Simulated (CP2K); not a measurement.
## YAs under changes of volume

One of the cells (24.515 Å³/atom); the others are scaled copies at fixed shape and fractional positions:

```
CELL_PARAMETERS angstrom
4.10829 0.00000 0.00000
2.05415 3.55788 0.00000
2.05415 1.18596 3.35441
ATOMIC_POSITIONS crystal
Y 0.50000 0.50000 0.50000
As 0.00000 0.00000 0.00000
```

```yaml
Program: CP2K 2026.2
Functional: PBE
Potentials_or_basis: POTENTIAL_UZH Y GTH-PBE-q11, As GTH-PBE-q5; TZVP-MOLOPT-PBE-GTH basis
Density_cutoff: 6123 eV
k_mesh: 8 × 8 × 8
Occupations: fermi-dirac, width 0.05 eV
Spin: no spin polarisation
```

```tsv
volume (Å³/atom)	energy over the lowest point (meV/atom)	pressure (GPa)
23.044	?	?
23.535	15.45	4.4
24.025	5.02	2.5
24.515	0.05	0.8
25.006	0.00	-0.7
25.496	4.38	-2.1
25.986	12.75	-3.3
```

What does the run at 23.044 Å³/atom give?

Energy over the lowest point 31.93 meV/atom; pressure 6.4 GPa.

Worked out: A Birch-Murnaghan fit of order 3 (a polynomial in V^(-2/3)) to the other rows has its minimum at 24.76 Å³/atom with B0 = V·E''(V) = 77 GPa and B' = 4.3. It gives 31.99 meV/atom at 23.044 Å³/atom, against the run's 31.93, and -dE/dV = 6.5 GPa, against 6.4.

Energies are extrapolated to zero smearing.

Caveats: the basis of atomic orbitals isn't converged, which shifts pressures, moduli and gaps.

Run times: 7 timed runs behind this (PBE single point; inputs of 2 atoms) needed 45 to 75 s of wall time each (median 60 s), on one thread of Arm Neoverse V2. Launch command: `OMP_NUM_THREADS=1 cp2k.psmp -i yas_eos.inp -o yas_eos.out`. The hosts were shared with other jobs, which can slow a run.
